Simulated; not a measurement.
**How AlN relaxes around defects on N sites**

Host: AlN (wurtzite type, P6_3mc), a cell from the COD. Each run holds one defect in a supercell and relaxes the ions at the host's lattice; DFT with the program (plane waves and PAW, scalar-relativistic, PBE). Charged cells have a uniform background.

**Question.** Which defects push their neighbours away, and which pull them in?

**Answer.** 

| defect | cell charge | atoms in the cell | neighbours in the host (Å) | after relaxing (Å) | change (%) | gap on the mesh (eV) | absolute moment (μB) |
| --- | --- | --- | --- | --- | --- | --- | --- |
| vacancy | +1 | 47 | 4 Al at 1.89 | 1.92–1.98 | +2.2 | 2.9 | run without spin |
| C for N | -1 | 48 | 4 Al at 1.89 | 1.88–1.91 | -0.2 | 3.2 | run without spin |
| O for N | 0 | 48 | 4 Al at 1.89 | 1.93–1.95 | +2.6 | none | 0.2 |
| O for N | +1 | 48 | 4 Al at 1.89 | 1.95–1.98 | +3.5 | 3.9 | run without spin |
| As for N | 0 | 48 | 4 Al at 1.89 | 2.20–2.26 | +17.2 | 2.6 | run without spin |

The neighbours move outwards for vacancy (+1), O for N (0), O for N (+1) and As for N. The widest shell is that of As for N (+17.2 %), the tightest that of C for N (-1) (-0.2 %). For O for N the cell charge alone (+0 or +1) moves the mean distance from 1.94 to 1.96 Å.

The perfect cells hold 48 atoms, so the defects feel their images. No gap above 0.1 eV remains in the cell of O for N (0), so the state there may be spread over the cell or only partly filled; the count of electrons, a small gap of the host in PBE or the small cell can cause that. The calculated pressure of the neutral cells reaches 11 GPa. The atoms started on their sites, so minima off the site may be missed. Runs in which the defect rebuilt its surroundings (a neighbour moved by more than 0.75 Å, or the shell split) are left out, so the table shows the tamer cases.

Run times: 5 timed runs behind this (inputs of 47 to 48 atoms) needed 1.8 to 2.6 min of wall time each (median 2.2 min), on 4 threads of various AMD EPYC and Intel Xeon processors. Launch command: `dft run input.yaml --threads 4 --pin off --max-ram 8192MiB --backend cpu --events-out ev --progress --plain --runs-dir out`. The machines were shared, and the program was a development build.
